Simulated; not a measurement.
## Cu8SiSe6 — coordination and Cu-65 quadrupole coupling

Cell: a COD entry, its atoms then relaxed with PBE in this cell.

```cif
data_Cu8SiSe6
_symmetry_space_group_name_H-M 'Pmn2_1'
_symmetry_Int_Tables_number 31
_cell_length_a 7.2835
_cell_length_b 7.2185
_cell_length_c 10.2281
_cell_angle_alpha 90.000
_cell_angle_beta 90.000
_cell_angle_gamma 90.000
loop_
_atom_site_label
_atom_site_type_symbol
_atom_site_symmetry_multiplicity
_atom_site_Wyckoff_symbol
_atom_site_fract_x
_atom_site_fract_y
_atom_site_fract_z
Si Si 2 a 0.0000 0.2514 0.5082
Cu3 Cu 4 b 0.1920 0.1583 0.1577
Cu7 Cu 4 b 0.2147 0.1060 0.8426
Cu11 Cu 2 a 0.0000 0.7313 0.4643
Cu13 Cu 4 b 0.1879 0.5152 0.2483
Cu17 Cu 2 a 0.0000 0.5902 0.0349
Se19 Se 2 a 0.0000 0.5039 0.6380
Se21 Se 2 a 0.0000 0.7963 0.2317
Se23 Se 4 b 0.2382 0.7523 0.8879
Se27 Se 2 a 0.0000 0.9950 0.6387
Se29 Se 2 a 0.0000 0.2639 0.9862
```

One atom of each set is listed.

Computed with an electronic-structure code: DFT, PBE, plane waves and PAW, scalar-relativistic, 420 eV cutoff, Γ-centred 4×4×3 k-points, Fermi–Dirac smearing 0.01 eV.

Q(Cu-65) = -204.0 mb.

(1) Order the Cu environments from the weakest to the strongest quadrupole coupling.
A. Cu17: 4 Se at 2.41–2.58 Å; also 2 Cu at 2.63 Å
B. Cu13: 3 Se at 2.45–2.54 Å; also 3 Cu at 2.63–2.74 Å
C. Cu7: 4 Se at 2.43–2.73 Å; also 3 Cu at 2.69–2.98 Å
D. Cu11: 3 Se at 2.42–2.61 Å; also 2 Cu at 2.69 Å
E. Cu3: 3 Se at 2.37–2.51 Å; also 5 Cu at 2.74–3.25 Å, 2 Se at 3.06–3.32 Å

Answers

(1) C (8.05 MHz, η = 0.74), A (9.32 MHz, η = 0.47), D (14.5 MHz, η = 0.97), B (16.3 MHz, η = 0.32), E (19.1 MHz, η = 0.30).

At Cu13 and Cu3 V_zz stands upright on the plane through its three neighbours (within 12°) in each case.

Semilocal functionals underestimate gradients at Cu(I) with two or three neighbours, in Cu₂O by a fifth to nearly a half. With a gap of 0.4 eV on this mesh, the gradients can still move by some per cent as the k-mesh gets denser.

Timing: the run behind this (30 atoms in its input) took 26 min (wall time) on 4 threads of Arm Neoverse N1, with a peak memory of 5.3 GiB. Command: `dft run input.yaml --threads 4 --pin off --max-ram 8192MiB --backend cpu --events-out ev --progress --plain --runs-dir out`. The host was shared, and the program was a development build.
